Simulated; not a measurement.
**Two inputs for N**

Cell: a computed structure from the Materials Project (it need not be an observed phase).

Space group R-3c:H (No. 167); a = 9.8617, c = 13.2075 Å, γ = 120.00°.

```csv
site,Wyckoff,site symmetry,x,y,z
N1,36f,1,0.1180,0.7198,0.4406
N4,12c,3.,0.0000,0.0000,0.9581
```

One atom of each set is listed; the run and its k-mesh use a cell of 16 atoms with edges of 7.20, 7.20, 7.20 Å.

Reference run. Computed with an electronic-structure code: DFT, PBE, plane waves and PAW, scalar-relativistic, 420 eV cutoff, Γ-centred 5×5×5 k-points, Fermi–Dirac smearing 0.05 eV.

Question: The input is changed as follows: `hamiltonian.pseudopotentials`: {kind: paw} → {kind: paw, source: jth}; `scf.n_extra_bands`: not typed → 1. What happens to V_zz (10²¹ V/m²) and η?

Answer: 

| site | V_zz reference | η reference | V_zz changed | η changed |
| --- | --- | --- | --- | --- |
| N1 | -10.87 | 0.00 | -11.17 | 0.00 |
| N4 | -10.84 | 0.00 | -11.14 | 0.00 |

The largest change of V_zz is on N4, from -10.84 to -11.14. In per cent, |V_zz| changes by +3 on N (all sites that start above 0.5). The cutoff that the program takes moves with it, from 420 to 1320 eV. The changed run reads another set of PAW files. SCF iterations: 6 and 8. New warnings: radial quadrature taken.

On the reference run: The largest force is 0.6 eV/Å, so the atoms aren't at the calculated equilibrium and relaxing them would move these values.

Cost: of two timed runs behind this (inputs of 16 atoms), the shorter took 30 s of wall time and the longer 2.6 min, on one thread of Arm Neoverse V1. Launch command: `dft run input.yaml --threads 1 --pin off --max-ram 2560MiB --backend cpu --events-out ev --progress --plain --runs-dir out`. The hosts were shared, so the times are rough. The program was a development build.
